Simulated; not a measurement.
Biaxial strain in Be2C (Fm-3m)

```
CELL_PARAMETERS angstrom
2.16046 2.16046 0.00000
-2.16046 2.16046 0.00000
0.00000 2.16046 2.16046
ATOMIC_POSITIONS crystal
Be 0.25000 0.75000 0.50000
Be 0.75000 0.25000 0.50000
C 0.00000 0.00000 0.00000
```

This cell was relaxed by PAW under r²SCAN. A film on a (001) substrate is mimicked by stretching x and y by ε∥; the length along z and the atoms then relax by PAW (default files of the program, cutoff 500 eV, stress met within about 0.05 GPa). Stress and levels come from r²SCAN, PAW on the program's default frozen-core files (fitted under PBE), scalar-relativistic; k mesh 10×10×10, fixed occupations, cutoff 500 eV. Conduction levels are in eV over the valence top, at fixed fractional wave vectors.

```csv
ε∥ (%),ε⊥ (%),"σ∥ (GPa, tension positive)",X ⊥ z,X ∥ z,Γ,L (oblique),2nd valence level at Γ,3rd
-2.0,0.062,-13.27,1.388,1.698,4.560,5.404,0.000,-0.190
-1.0,0.028,-6.38,1.461,1.613,4.605,5.494,0.000,-0.091
-0.5,0.015,-3.13,1.497,1.572,4.627,5.531,0.000,-0.045
0.0,0.000,0.00,1.531,1.531,4.648,5.560,0.000,0.000
0.5,-0.012,3.00,1.522,1.448,4.546,5.480,-0.043,-0.043
1.0,?,?,?,?,?,?,?,?
2.0,-0.037,11.34,1.499,1.214,4.250,5.251,-0.163,-0.163
```

The last two columns are counted from the highest valence level at Γ.

Question: How does the film contract along z, and how stiff is it in the plane?

Answer: Quadratic fits through the 6 rows shown have slopes dε⊥/dε∥ = -0.025 and dσ∥/dε∥ = 614.9 GPa at zero strain. Elasticity asks −2C12/C11 = -0.024 and C11 + C12 − 2C12²/C11 = 613.1 GPa, from PAW constants C11 = 605.9, C12 = 7.4 GPa. At the level of the σ∥ column the films keep up to 0.03 GPa along z against the unstrained cell; this and the cubic term, which a quadratic fit over ±2 % leaves out, limit the agreement.

Question: Which shear deformation potential b does the valence splitting give?

Answer: Without spin-orbit coupling the single level moves against the pair by 3b(ε⊥ − ε∥): -0.0450 eV at ε⊥ − ε∥ = 0.00515 and 0.0432 eV at -0.00512, so b = -2.86 eV.

Question: And the uniaxial potential of the lowest valleys?

Answer: The valley along z moves against those in the plane by Ξu(ε⊥ − ε∥): from 0.0755 to -0.0737 eV between the two smallest strains, so Ξu = 14.52 eV.

Question: Fill the row at ε∥ = 1.0 %.

Answer: The fits give ε⊥ = -0.021 % and σ∥ = 5.91 GPa. Computed: ε⊥ (%) = -0.021, σ∥ (GPa, tension positive) = 5.89, X ⊥ z = 1.514, X ∥ z = 1.368, Γ = 4.445, L (oblique) = 5.402, 2nd valence level at Γ = -0.085, 3rd = -0.085. The levels have a kink at zero strain, where another valence state takes the top, so one parabola doesn't fit them.

Question: What is the slope of the gap under small compression and under small tension?

Answer: dE_g/dε∥ is 70 meV per % on the compressed side and -166 on the stretched side, so the gap falls either way. The lowest conduction level lies at X ⊥ z under the strongest compression and at X ∥ z under the strongest tension.

Caveats: frozen-core PAW files fitted under PBE, their cores solved anew for the functional of the run; semilocal gaps are low, and the spacing of valleys can be off by tenths of an eV; levels are read at fixed fractional k, so an edge that moves off these points is missed.

Run times: 15 timed runs behind this (inputs of 3 atoms) took 1.2 to 14 s of wall time each (median 4.2 s), on one thread of Arm Neoverse V2 or Intel Xeon 6975P-C (Granite Rapids). Among them: r2SCAN relaxation (7 runs), 4.2 to 8.2 s each; r2SCAN elastic-constant run, 14 s. Launch command: `dft run input.yaml --threads 1 --pin off --max-ram 3072MiB --backend cpu --events-out ev --progress --plain --runs-dir out`. Each time covers all that its run computed. The hosts were shared with other jobs. The program was a development build.
